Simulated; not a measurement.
Space group Fm-3m (No. 225). a = 4.862 Å, b = 4.862 Å, c = 4.862 Å, α = 90.00°, β = 90.00°, γ = 90.00°
```tsv
atom	site	symmetry	x	y	z
Zr	4a	m-3m	0.0000	0.0000	0.0000
B	4b	m-3m	0.5000	0.0000	0.0000
```

Equation of state of this ZrB structure (not necessarily the ground state), with shape and atoms relaxed at each volume where symmetry leaves them free. It has no gap at any of these volumes. Level of theory: DFT PBEsol, scalar-relativistic, plane waves, PAW.

Cutoff 420 eV; k points 14×14×14 on the computed 2-atom cell (Γ-centred); Gaussian smearing, width 0.10 eV; no spin polarisation.

```tsv
V (Å³/atom)	E − E(largest V) (meV/atom)	P (GPa)
12.644	69.24	27.74
13.075	6.45	19.18
13.506	-34.96	11.82
13.937	-57.94	5.47
14.368	-65.04	0.00
14.800	-58.46	-4.72
15.231	-40.08	-8.79
15.805	0.00	-13.37
```

Question: Fit a third-order Birch–Murnaghan equation to E(V).

Answer: V0 = 14.37 Å³/atom, B0 = 169 GPa, B0' = 3.9.

Timing: 8 of the runs behind this (inputs of 2 atoms) took 1.9 to 2.8 s of wall time each (median 2.1 s), on 1 to 4 threads of AMD EPYC 7R43 (Zen 3) or Arm Neoverse V1. The hosts were shared with other jobs. The program was a development build.
